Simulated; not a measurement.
Runs of the program on I. It takes space group Cmce (No. 64, orthorhombic). Conventional cell: a = 7.270 Å, b = 4.790 Å, c = 9.793 Å, α = 90.00°, β = 90.00°, γ = 90.00°. I (site symmetry m) is surrounded by 1 I at 2.68 Å.

```csv
task,potentials or basis,cell,cutoff (eV),points for each segment of the path,gap on the mesh (eV),pressure (GPa),relaxed volume (Å³/atom)
relaxation of cell and atoms,NC,relaxed,952,-,1.02,0.0,50.17
relaxation of cell and atoms,JTH PAW,relaxed,480,-,1.00,0.0,51.01
band structure,built-in PAW,as given,420,14,(a),1.8,-
relaxation of cell and atoms,built-in PAW earlier set,relaxed,520,-,1.04,0.0,50.67
relaxation of cell and atoms,built-in PAW earlier set,relaxed,620,-,1.04,0.0,(b)
relaxation of cell and atoms,built-in PAW,relaxed,420,-,1.04,0.0,51.01
relaxation of cell and atoms,SPMS NC,relaxed,381,-,1.00,0.0,51.66
relaxation of cell and atoms,PseudoDojo standard (PBE files),relaxed,952,-,1.02,0.0,50.07
```

Alike in all rows: level PBE; no spin polarisation; k mesh 7 × 7 × 3; smearing fermi-dirac 0.05 eV.

**Question.** Fill in the values left out.

**Answer.** (a) 1.33; (b) 51.39.

Caveats: spin-orbit coupling is left out, which moves the levels of the heavy elements; the volume moved by over 15 % (some runs); odd divisions of the mesh miss points on the zone boundary, where band edges often lie, so the gap on the mesh can be too wide (some runs); the plane-wave basis is chosen anew once the cell has moved, so the energies of steps on either side of that aren't comparable (some runs).

A k mesh can miss the band edges, and the runs leave out spin-orbit coupling on I.

The runs don't all hold the same shells in valence.

Wall times with 4 atoms in the input: PBE band structure, 39 s; PBE cell relaxation (7 runs), 39 s to 4.4 min each. They ran on 2 threads of Arm Neoverse V1. Launch command: `dft run input.yaml --threads 2 --pin off --max-ram 5632MiB --backend cpu --events-out ev --progress --plain --runs-dir out`. The times give a sense of scale, and aren't a controlled comparison. The hosts were shared, so the times are rough. The program was a development build.
